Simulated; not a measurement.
Runs of the program on EuFe2As2. The structure is tetragonal, space group I4/mmm (No. 139). The conventional cell has a = 3.906 Å, b = 3.906 Å, c = 12.125 Å, α = 90.00°, β = 90.00°, γ = 90.00°. Around Eu (site symmetry 4/mmm) lie 8 As at 3.23 Å and 8 Fe at 3.61 Å. As (site symmetry 4mm) is surrounded by 4 Fe at 2.38 Å. Around Fe (site symmetry -4m2) lie 4 As at 2.38 Å.

| task | level | spin | cell | k mesh | smearing | points for each segment of the path | gap on the mesh (eV) | pressure (GPa) | moment (μB) | relaxed volume (Å³/atom) | largest force (eV/Å) |
| --- | --- | --- | --- | --- | --- | --- | --- | --- | --- | --- | --- |
| band structure | LDA | collinear, ferromagnetic start | as given | 10 × 10 × 10 | fermi-dirac 0.05 eV | 14 | none | -14.4 | 8.03 | - | 1.36 |
| single point | PBE | collinear, ferromagnetic start | as given | 10 × 10 × 10 | gaussian 0.014 eV | - | none | -5.9 | 8.51 | - | 0.63 |
| relaxation of cell and atoms | PBE+D3(BJ) | collinear, ferromagnetic start | relaxed | 10 × 10 × 10 | fermi-dirac 0.05 eV | - | - | 0.0 | 6.83 | 16.13 | - |
| single point | PBE | collinear, ferromagnetic start | as given | 10 × 10 × 10 | gaussian 0.013 eV | - | none | -5.9 | 8.51 | - | 0.63 |
| band structure | PBE | non-collinear, ferromagnetic start, SOC | as given | 7 × 7 × 7 | fermi-dirac 0.05 eV | 14 | none | (c) | 8.35 | - | (a) |
| relaxation of cell and atoms | LDA | collinear, ferromagnetic start | relaxed | 10 × 10 × 10 | fermi-dirac 0.05 eV | - | - | 0.0 | 6.81 | 15.53 | - |
| relaxation of cell and atoms | PBE+D4 | collinear, ferromagnetic start | relaxed | 10 × 10 × 10 | fermi-dirac 0.05 eV | - | none | 0.0 | 6.84 | 16.24 | - |
| relaxation of cell and atoms | PBEsol+D3(BJ) | collinear, ferromagnetic start | relaxed | 10 × 10 × 10 | fermi-dirac 0.05 eV | - | - | 0.0 | (b) | 15.33 | - |

Alike in all rows: potentials or basis built-in PAW; cutoff (eV) 420.

Estimate the missing entries.

(a) 0.67; (b) 6.76; (c) -6.1.

Caveats: without U or exact exchange the f levels are misplaced, which can shift volumes; spin-orbit coupling is left out, which moves the levels of the heavy elements (some runs); the plane-wave basis is chosen anew once the cell has moved, so the energies of steps on either side of that aren't comparable (some runs); the PAW data sets come from PBE, with cores solved anew for the run's functional, which leaves a small shift of forces and pressure (some runs); the volume moved by over 15 % (some runs); forces of over 1 eV/Å show positions far from the minimum, so gaps and moduli don't describe the material at rest (some runs); the volume moved by -13 % from the deposited cell, more than functionals usually miss (some runs).

A k mesh can miss the band edges, and rows without SOC leave out spin-orbit coupling on As, Eu.

A gap of «none» marks a metal or a gap under the smearing width.

Wall time of the runs with 5 atoms in the input: LDA band structure, 45 s; PBE single point (2 runs), 2.2 to 2.7 min each; LDA cell relaxation, 2.6 min; PBEsol+D3(BJ) cell relaxation, 3.3 min; PBE band structure with spin-orbit coupling, 4.1 min; PBE+D3(BJ) cell relaxation, 5.4 min; PBE+D4 cell relaxation, 6.1 min. They ran on 2 threads of AMD EPYC 9R45 (Zen 5) or Intel Xeon Platinum 8488C (Sapphire Rapids). Launch command: `dft run input.yaml --threads 2 --pin off --max-ram 5632MiB --backend cpu --events-out ev --progress --plain --runs-dir out`. The times give a sense of scale, and aren't a controlled comparison. The hosts were shared, and the program was a development build.
